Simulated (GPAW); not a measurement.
# Cu2O (Cuprite) (Pn-3m) in GPAW: further runs, part 2 of 2

GPAW 26.7.0. Earlier steps stand in the parts before.

### 4 Equation of state, rSCAN

The input, run.py:

```python
from ase.eos import EquationOfState
from ase.io import Trajectory, read
from ase.units import GPa
from gpaw import GPAW, PW

atoms = read('Cu2O.cif')

traj = Trajectory('eos.traj', 'w')
volumes, energies = [], []
for x in [0.94, 0.96, 0.98, 1.0, 1.02, 1.04, 1.06]:
    a = atoms.copy()
    a.set_cell(atoms.cell * x**(1 / 3), scale_atoms=True)
    calc = GPAW(mode=PW(800),
                xc='MGGA_X_RSCAN+MGGA_C_RSCAN',
                kpts={'size': (5, 5, 5), 'gamma': True},
                occupations={'name': 'fermi-dirac', 'width': 0.05},
                nbands=51,
                convergence={'density': 1e-05, 'energy': 1e-05},
                maxiter=150,
                txt=f'eos-{x:.2f}.txt')
    a.calc = calc
    energies.append(a.get_potential_energy(force_consistent=True))
    volumes.append(a.get_volume())
    p = -a.get_stress()[:3].mean() / GPa
    calc.write(f'eos-{x:.2f}.gpw')
    traj.write(a)
    print(f'{x:.2f} {volumes[-1]:10.4f} A^3 {energies[-1]:14.6f} eV {p:9.3f} GPa', flush=True)

v0, e0, B = EquationOfState(volumes, energies, eos='birchmurnaghan').fit()
print(f'V0 = {v0:.4f} A^3, E0 = {e0:.6f} eV, B0 = {B / GPa:.2f} GPa')
```

The input, Cu2O.cif:

```cif
data_Cu2O
_cell_length_a 4.26000000
_cell_length_b 4.26000000
_cell_length_c 4.26000000
_cell_angle_alpha 90.00000000
_cell_angle_beta 90.00000000
_cell_angle_gamma 90.00000000
_space_group_name_H-M_alt 'Pn-3m'
_space_group_name_Hall 'P 4n 2 3 -1n'
_space_group_IT_number 224
loop_
_space_group_symop_operation_xyz
'x,y,z'
'-y+1/2,x+1/2,z+1/2'
'-x,-y,z'
'y+1/2,-x+1/2,z+1/2'
'x,-y,-z'
'-y+1/2,-x+1/2,-z+1/2'
'-x,y,-z'
'y+1/2,x+1/2,-z+1/2'
'z,x,y'
'z+1/2,-y+1/2,x+1/2'
'z,-x,-y'
'z+1/2,y+1/2,-x+1/2'
'-z,x,-y'
'-z+1/2,-y+1/2,-x+1/2'
'-z,-x,y'
'-z+1/2,y+1/2,x+1/2'
'y,z,x'
'x+1/2,z+1/2,-y+1/2'
'-y,z,-x'
'-x+1/2,z+1/2,y+1/2'
'-y,-z,x'
'-x+1/2,-z+1/2,-y+1/2'
'y,-z,-x'
'x+1/2,-z+1/2,y+1/2'
'-x+1/2,-y+1/2,-z+1/2'
'y,-x,-z'
'x+1/2,y+1/2,-z+1/2'
'-y,x,-z'
'-x+1/2,y+1/2,z+1/2'
'y,x,z'
'x+1/2,-y+1/2,z+1/2'
'-y,-x,z'
'-z+1/2,-x+1/2,-y+1/2'
'-z,y,-x'
'-z+1/2,x+1/2,y+1/2'
'-z,-y,x'
'z+1/2,-x+1/2,y+1/2'
'z,y,x'
'z+1/2,x+1/2,-y+1/2'
'z,-y,-x'
'-y+1/2,-z+1/2,-x+1/2'
'-x,-z,y'
'y+1/2,-z+1/2,x+1/2'
'x,-z,-y'
'y+1/2,z+1/2,-x+1/2'
'x,z,y'
'-y+1/2,z+1/2,x+1/2'
'-x,z,-y'
loop_
_atom_site_label
_atom_site_type_symbol
_atom_site_symmetry_multiplicity
_atom_site_Wyckoff_symbol
_atom_site_fract_x
_atom_site_fract_y
_atom_site_fract_z
_atom_site_occupancy
Cu1 Cu 4 b 0.7500000000 0.2500000000 0.7500000000 1
O1 O 2 a 0.5000000000 0.5000000000 0.5000000000 1
```

Potentials or basis: GPAW PAW data sets (gpaw-data 1.2.1), pw.

Run with:

```sh
> OMP_NUM_THREADS=1 python run.py
```

Output:

```text
__  _  _
 | _ |_)|_||  |
 |__||  | ||/\| - 26.7.0

Input parameters:
  mode=PW(ecut=800.0),
  convergence={'density': 1e-05, 'energy': 1e-05},
  kpts=MonkhorstPack(size=(5, 5, 5), gamma=True),
  maxiter=150,
  nbands=51,
  occupations=Occupations(name='fermi-dirac', width=0.05),
  xc=XC(name='MGGA_X_RSCAN+MGGA_C_RSCAN')

Diagonalizing LCAO Hamiltonian
Converting LCAO to pw mode
    .---------.
   /|         |
  / | Cu      |
 *  |         |
 |  |  O CuCu |
 |  .---------.
 | /Cu       /
 |/         /
 O---------*

Atoms  # Å, Bohr magnetons
|   | symbol |        x |        y |        z |    initial magnetic moments |
|---|--------|----------|----------|----------|-----------------------------|
| 0 |     Cu | 3.129778 | 1.043259 | 3.129778 | ( 0.0000,  0.0000,  0.0000) |
| 1 |     Cu | 1.043259 | 1.043259 | 1.043259 | ( 0.0000,  0.0000,  0.0000) |
| 2 |     Cu | 1.043259 | 3.129778 | 3.129778 | ( 0.0000,  0.0000,  0.0000) |
| 3 |     Cu | 3.129778 | 3.129778 | 1.043259 | ( 0.0000,  0.0000,  0.0000) |
| 4 |      O | 2.086518 | 2.086518 | 2.086518 | ( 0.0000,  0.0000,  0.0000) |
| 5 |      O | 0.000000 | 0.000000 | 0.000000 | ( 0.0000,  0.0000,  0.0000) |

Unit cell  # Å
| periodic |        x |        y |        z |  lengths |    angles |
|----------|----------|----------|----------|----------|-----------|
|      yes | 4.173037 | 0.000000 | 0.000000 | 4.173037 | 90.000000 |
|      yes | 0.000000 | 4.173037 | 0.000000 | 4.173037 | 90.000000 |
|      yes | 0.000000 | 0.000000 | 4.173037 | 4.173037 | 90.000000 |

Number of symmetries: 24
Symmetry operations  # r_c * U_cc + t_c -> r_c
|    | kind |            matrix            |
|----|------|------------------------------|
|  0 |  E   |  1, 0, 0,  0, 1, 0,  0, 0, 1 |
|  1 |  σ   |  1, 0, 0,  0, 0, 1,  0, 1, 0 |
|  2 |  σ   |  1, 0, 0,  0, 0,-1,  0,-1, 0 |
|  3 |  C2  |  1, 0, 0,  0,-1, 0,  0, 0,-1 |
|  4 |  σ   |  0, 1, 0,  1, 0, 0,  0, 0, 1 |
|  5 |  C3  |  0, 1, 0,  0, 0, 1,  1, 0, 0 |
|  6 |  C3  |  0, 1, 0,  0, 0,-1, -1, 0, 0 |
|  7 |  S4  |  0, 1, 0, -1, 0, 0,  0, 0,-1 |
|  8 |  C3  |  0, 0, 1,  1, 0, 0,  0, 1, 0 |
|  9 |  σ   |  0, 0, 1,  0, 1, 0,  1, 0, 0 |
| 10 |  S4  |  0, 0, 1,  0,-1, 0, -1, 0, 0 |
| 11 |  C3  |  0, 0, 1, -1, 0, 0,  0,-1, 0 |
| 12 |  C3  |  0, 0,-1,  1, 0, 0,  0,-1, 0 |
| 13 |  σ   |  0, 0,-1,  0, 1, 0, -1, 0, 0 |
| 14 |  S4  |  0, 0,-1,  0,-1, 0,  1, 0, 0 |
| 15 |  C3  |  0, 0,-1, -1, 0, 0,  0, 1, 0 |
| 16 |  S4  |  0,-1, 0,  1, 0, 0,  0, 0,-1 |
| 17 |  C3  |  0,-1, 0,  0, 0, 1, -1, 0, 0 |
| 18 |  C3  |  0,-1, 0,  0, 0,-1,  1, 0, 0 |
| 19 |  σ   |  0,-1, 0, -1, 0, 0,  0, 0, 1 |
| 20 |  C2  | -1, 0, 0,  0, 1, 0,  0, 0,-1 |
| 21 |  S4  | -1, 0, 0,  0, 0, 1,  0,-1, 0 |
| 22 |  S4  | -1, 0, 0,  0, 0,-1,  0, 1, 0 |
| 23 |  C2  | -1, 0, 0,  0,-1, 0,  0, 0, 1 |

BZ-sampling:
  Number of BZ points: 125
  Number of IBZ points: 10

  Monkhorst-Pack size: [5, 5, 5]
  Monkhorst-Pack shift: [0, 0, 0]

K-points  # in reciprocal-cell coordinates
|   |                                coordinates |     weight |
|---|--------------------------------------------|------------|
| 0 | (  0.00000000,   0.00000000,   0.00000000) | 0.00800000 |
| 1 | (  0.20000000,   0.00000000,   0.00000000) | 0.04800000 |
| 2 | (  0.20000000,   0.20000000,   0.00000000) | 0.09600000 |
| 3 | (  0.20000000,   0.20000000,   0.20000000) | 0.06400000 |
| 4 | (  0.40000000,   0.00000000,   0.00000000) | 0.04800000 |
| 5 | (  0.40000000,   0.20000000,   0.00000000) | 0.19200000 |
| 6 | (  0.40000000,   0.20000000,   0.20000000) | 0.19200000 |
| 7 | (  0.40000000,   0.40000000,   0.00000000) | 0.09600000 |
| 8 | (  0.40000000,   0.40000000,   0.20000000) | 0.19200000 |
| 9 | (  0.40000000,   0.40000000,   0.40000000) | 0.06400000 |

Plane wave coefficients: 3759
Cutoff: 800.0 eV

Spin-components: 1 (collinear spins)
Bands:           51
Projectors:      34
Spin-degeneracy: 2
Datatype:        complex128

Parallelization:
  kpt:    1
  domain: 1
  band:   1

Density:
  Valence electrons: 56.0
  Components: 1
  Grid points: [28 28 28]
  Charge: 0.0  # |e|

Potential:
  Grid points: [28 28 28]

species:
  Cu:
    name:    Copper
    Z:       29.0
    valence: 11
    core:    18
    charge:  0.0  # [|e|]
    compensation charges:
      type: gauss
      rc: 0.33  # [Å]
      lmax: 2
    cutoffs:
      filter: 2.06  # [Å]
      core: 2.43  # [Å]
    projectors
    | kind |    occ | energy [eV] | rcut [Å] |
    |------|--------|-------------|----------|
    |   4s |  1.000 |      -4.609 |    1.164 |
    |   4p |  0.000 |      -0.698 |    1.164 |
    |   3d | 10.000 |      -5.039 |    1.058 |
    |    s |        |      22.603 |    1.164 |
    |    p |        |      26.513 |    1.164 |
    |    d |        |      22.172 |    1.058 |

    Using partial waves for Cu as LCAO basis

  O:
    name:    Oxygen
    Z:       8.0
    valence: 6
    core:    2
    charge:  0.0  # [|e|]
    compensation charges:
      type: gauss
      rc: 0.21  # [Å]
      lmax: 2
    cutoffs:
      filter: 1.17  # [Å]
      core: 0.83  # [Å]
    projectors
    | kind |    occ | energy [eV] | rcut [Å] |
    |------|--------|-------------|----------|
    |   2s |  2.000 |     -23.961 |    0.688 |
    |   2p |  4.000 |      -9.029 |    0.598 |
    |    s |        |       3.251 |    0.688 |
    |    p |        |      18.182 |    0.598 |
    |    d |        |       0.000 |    0.619 |

    Using partial waves for O as LCAO basis

Reference energy: -184167.511967  # eV

eigensolver:
  PPCG
  Converge bands: occupied
  niter=2

density mixing:
  MSR1-Mixer
  Pratt-step length: 0.05
  Maximum mixing coefficient: 0.75
  Old densities: 10
  SVD Regularization: 0.005
  Good broyden scale: 1.0
  Trust region scale: 1.0
  Backstep threshold: 4.0
  History deletion threshold: 6.0
  Fourier metric: weight=20.0, sigma=0.015

occupation numbers:
  Fermi-Dirac:
    width: 0.0500  # eV

poisson solver:
  ecut: 6400.0  # eV

xc functional:
  name: MGGA_X_RSCAN+MGGA_C_RSCAN with 2 nearest neighbor stencil

convergence criteria:
[... 6 lines left out ...]
|iter     | |      energy | eigst |  dens |
|---------|-|-------------|-------|-------|
|iter:   1| | -106.280770 | +0.51 |       |
|iter:   2| |  -87.640989 | -0.65 | -0.95 |
|iter:   3| |  -85.915510 | -1.75 | -1.19 |
|iter:   4| |  -85.270188 | -1.81 | -1.39 |
|iter:   5| |  -85.301436 | -3.23 | -1.71 |
|iter:   6| |  -85.309880 | -2.98 | -1.78 |
|iter:   7| |  -85.315103 | -3.29 | -2.15 |
|iter:   8| |  -85.315377 | -4.78 | -2.89 |
|iter:   9| |  -85.315424c| -5.18 | -3.07 |
|iter:  10| |  -85.315414c| -6.60 | -3.62 |
|iter:  11| |  -85.315408c| -6.69 | -3.83 |
|iter:  12| |  -85.315408c| -7.51c| -4.39 |
|iter:  13| |  -85.315408c| -7.53c| -4.78 |
|iter:  14| |  -85.315408c| -7.78c| -5.06c|

Converged in 14 steps
Energy contributions relative to reference atoms: (reference = -184167.511967)

Energy contributions:
  Kinetic:          49.623255
  Coulomb:         -51.307185
  Zero:              0.611751
  External:          0.000000
  Xc:              -84.243227
  Entropy:          -0.000004
  Spinorbit:         0.000000
  ----------------------------
  Free energy:     -85.315410
  Extrapolated:    -85.315408

dipole moment: (-11.697874, -11.697874, -11.697874)  # |e|*Ang

Fermi level: 6.356
Eigenvalues  # (at kpt = [0.000, 0.000, 0.000])
| band index |      eig [eV] | occ [0-2] |
|------------|---------------|-----------|
|          0 |       -15.920 |     2.000 |
|        ... |               |           |
|         20 |         3.799 |     2.000 |
|         21 |         3.799 |     2.000 |
|         22 |         4.035 |     2.000 |
|         23 |         4.035 |     2.000 |
|         24 |         4.035 |     2.000 |
|         25 |         5.862 |     2.000 |
[... 8 lines left out ...]
|         34 |        15.815 |     0.000 |
|         35 |        15.815 |     0.000 |
|        ... |               |           |
|         50 |        30.876 |     0.000 |

Gap: 0.911 eV
Transition (v -> c):
  (s=0, k=0, n=27, [0.00, 0.00, 0.00]) -> (s=0, k=0, n=28, [0.00, 0.00, 0.00])
No difference between direct/indirect transitions

Stress tensor  # eV/Ang^3
|         x |         y |         z |
|-----------|-----------|-----------|
| -0.059025 |  0.000000 | -0.000000 |
|  0.000000 | -0.059025 |  0.000000 |
| -0.000000 |  0.000000 | -0.059025 |

# Writing to eos-0.94.gpw (mode='')
```

Hardware: 1 thread of AMD EPYC 9R45 (Zen 5), shared host.

Results:

* Equilibrium volume: 12.97 Å³/atom (rough: see the caveat)
* Bulk modulus: 128 GPa (rough)

Energy against volume, from the lowest point:
| volume (Å³/atom) | energy (meV/atom) |
| --- | --- |
| 12.112 | 25.75 |
| 12.369 | 12.04 |
| 12.627 | 3.68 |
| 12.885 | 0.00 |
| 13.142 | 0.58 |
| 13.400 | 5.05 |
| 13.658 | 12.78 |

Caveat: with these Cu and Au data sets, volumes or pressures lay over 1.5 % or 2 GPa off other programs in two to four cells of ten; the PAW data sets were made with another functional, which shifts forces and pressure a little; the run has no spin polarisation.
